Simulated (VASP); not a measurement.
A calculation with VASP 6.6.1 of NbRu3 (native input, structure from a POSCAR):

The input INCAR:

```
SYSTEM = NbRu3
PREC = Accurate ; ENCUT = 520
EDIFF = 1E-6 ; ISMEAR = 0
SIGMA = 0.05 ; LREAL = .FALSE.
LASPH = .TRUE. ; NELM = 60
ALGO = Fast ; ISIF = 2
LWAVE = .FALSE. ; LCHARG = .FALSE.
GGA = PE
```

Contents of KPOINTS:

```
Automatic mesh
0
G
  7 7 7
  0 0 0
```

POSCAR

```
NbRu3
3.8851
    1.000002828756      0.000000000000      0.000000000000
    0.000000000000      1.000002828756      0.000000000000
    0.000000000000      0.000000000000      1.000002828756
Ru Nb
3 1
Direct
    0.5000000000      0.0000000000      0.5000000000
    0.5000000000      0.5000000000      0.0000000000
    0.0000000000      0.5000000000      0.5000000000
    0.0000000000      0.0000000000      0.0000000000
```

Potentials or basis: VASP PAW PBE potentials, release 64 (Ru_pv, Nb_pv).

Launch:

```bash
$ cat potpaw_PBE.64/Ru_pv/POTCAR potpaw_PBE.64/Nb_pv/POTCAR > POTCAR
$ mpirun -np 1 vasp_std > vasp.out
```

The cell comes from a database or a generator and needn't be the stable form of this composition.

Problem. Write the same calculation in another form: ASE script, structure typed inline.

Solution. As run:

The input run.py:

```python
from ase import Atoms
from ase.calculators.vasp import Vasp
from ase.dft.bandgap import bandgap

atoms = Atoms(
    ['Ru', 'Ru', 'Ru', 'Nb'],
    cell=[[3.88511099, 0.0, 0.0], [0.0, 3.88511099, 0.0], [0.0, 0.0, 3.88511099]],
    scaled_positions=[[0.5, 0.0, 0.5], [0.5, 0.5, 0.0], [0.0, 0.5, 0.5], [0.0, 0.0, 0.0]],
    pbc=True,
)
calc = Vasp(
    directory='calc',
    xc='pbe',
    pp='PBE',
    setups='materialsproject',
    prec='Accurate',
    encut=520,
    ediff=1e-07,
    ismear=0,
    sigma=0.05,
    lreal=False,
    lasph=True,
    nelm=60,
    algo='Normal',
    isif=2,
    lwave=False,
    lcharg=False,
    kpts=[7, 7, 7],
    gamma=True,
)
atoms.calc = calc

print('energy (eV):', atoms.get_potential_energy())
print('free energy (eV):', atoms.get_potential_energy(force_consistent=True))
print('forces (eV/A):')
print(atoms.get_forces())
print('stress (eV/A^3, Voigt):', atoms.get_stress())
print('Fermi level (eV):', calc.get_fermi_level())
gap, top, bottom = bandgap(calc)
print('band gap (eV):', gap, 'from (spin, k, band)', top, 'to', bottom)
```

Potentials or basis: VASP PAW PBE potentials, release 64 (Ru_pv, Nb_pv).

Command:

```console
$ python run.py
```

Both were run:

|  | native input, structure from a POSCAR | ASE script, structure typed inline |
| --- | --- | --- |
| Pressure | 3.4 GPa | 3.3 GPa |
| Band gap on the k mesh | none (metal or under the smearing width) | none (metal or under the smearing width) |

Keys that steer only the numerical path or the files written may differ.

Time and hardware: of two timed runs behind this (PBE single point; inputs of 4 atoms), the shorter took 27 s of wall time and the longer 33 s, on one MPI rank of Intel Xeon 6975P-C (Granite Rapids). The hosts were shared, so the times are rough.
